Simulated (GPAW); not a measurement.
A run of GPAW 26.7.0:

Contents of run.py:

```python
from ase.dft.bandgap import bandgap
from ase.io import read, write
from ase.units import GPa
from gpaw import GPAW, PW

atoms = read('POSCAR')
atoms.set_initial_magnetic_moments([0.0, 3.0, 0.0, 0.0, 0.0])

calc = GPAW(mode=PW(800),
            xc='revPBE',
            kpts={'size': (5, 5, 5), 'gamma': True},
            occupations={'name': 'fermi-dirac', 'width': 0.05},
            nbands=33,
            convergence={'density': 1e-05, 'energy': 1e-05},
            maxiter=150,
            txt='gpaw.txt')
atoms.calc = calc
energy = atoms.get_potential_energy()
forces = atoms.get_forces()
stress = atoms.get_stress()
calc.write('gs.gpw')
write('result.traj', atoms)
print(f'Energy: {energy:.6f} eV')
print('Forces (eV/A):')
print(forces.round(4))
print('Stress (GPa):', (stress / GPa).round(3))
print('Moments:', calc.get_magnetic_moments().round(3))
print('Fermi level:', round(calc.get_fermi_level(), 4), 'eV')
print(f'Gap: {bandgap(calc)[0]:.4f} eV, direct: {bandgap(calc, direct=True)[0]:.4f} eV')

path = atoms.cell.bandpath('GXMGRX,MR', npoints=60, eps=1e-4)
bs_calc = calc.fixed_density(kpts=path, symmetry='off', nbands=48,
                             convergence={'bands': 'CBM+6.0', 'eigenstates': 1e-6}, txt='bands.txt')
bs = bs_calc.band_structure()
bs.write('bs.json')
print(f'Gap on the path: {bandgap(bs_calc)[0]:.4f} eV')
```

POSCAR

```
SrFeO3
1.0
    3.8288137933      0.0000000000      0.0000000000
    0.0000000000      3.8288137933      0.0000000000
    0.0000000000      0.0000000000      3.8288137933
Sr Fe O
1 1 3
Direct
    0.0000000000      0.0000000000      0.0000000000
    0.5000000000      0.5000000000      0.5000000000
    0.5000000000      0.5000000000      0.0000000000
    0.5000000000      0.0000000000      0.5000000000
    0.0000000000      0.5000000000      0.5000000000
```

Potentials or basis: the program's PAW data sets (release 1.2.1) made for this functional, pw.

Command:

```console
$ OMP_NUM_THREADS=1 python run.py
```

Hardware: 1 thread of Arm Neoverse V2 (shared host).

How long does it take, and how much memory?

It took 2.4 min on 1 thread of Arm Neoverse V2 (shared host), peak memory 0.56 GiB. Counts: scf iterations 19, plane waves 2911, bands 33, k points 10.
